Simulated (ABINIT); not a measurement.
**GaNi: Hubbard U by linear response with LDA+U**

The system is GaNi.

```
Ni Ga
1.0
     2.88600    0.00000    0.00000
     0.00000    2.88600    0.00000
     0.00000    0.00000    2.88600
Ni Ga
1 1
Direct
  0.50000 0.50000 0.50000
  0.00000 0.00000 0.00000
```

- Program: ABINIT 10.8.3 (patched build)
- Task: Hubbard U by linear response
- Functional: LDA
- Potentials or basis: JTH PAW LDA v2.0
- Cutoff: 1282 eV
- k mesh: 4 × 4 × 4
- Occupations: methfessel-paxton, width 0.005 eV
- Spin: collinear spin, ferromagnetic start
- Starting moments: [1.0, 0.0] μB
- Hubbard terms: Ni d U = 0 eV
- Double counting (usepawu): 1
- Occupation projector (dmatpuopt): 1
- Perturbed atom: 1
- Perturbed element: Ni
- Parameter computed: U
- Potential shifts (eV): [-0.15, -0.05, 0.05, 0.15]
- Fine-grid cutoff: 1923.85 eV

* Pressure: -8.5 GPa
* Band gap on the k mesh: none (metal or under the smearing width)
* Net moment: 0.09 μB per cell
* Site moments: Ni +0.05; Ga +0.01 μB
* Hubbard U from linear response: 6.60 eV

Eigenvalues of the final occupation matrices:
| site | spin | trace | eigenvalues |
| --- | --- | --- | --- |
| atom 1 | 1 | 3.47 | 0.69 0.69 0.69 0.70 0.70 |
| atom 1 | 2 | 3.43 | 0.68 0.68 0.68 0.70 0.70 |

Run time: 3.6 min on 1 thread of AMD EPYC 9R45 96-Core Processor (Zen 5) (shared host), peak memory 0.19 GiB.

Caveat: the k mesh is coarse (spacing up to 0.54 Å⁻¹), so the values aren't converged; the shifted atom has its images in every cell, so this scalar value isn't converged in cell size and belongs to these projectors alone; the starting moments collapsed, and a magnetic state may lie lower; the U is typed as a test and isn't derived for this compound. The state reached can hang on the start; a lower one may exist.
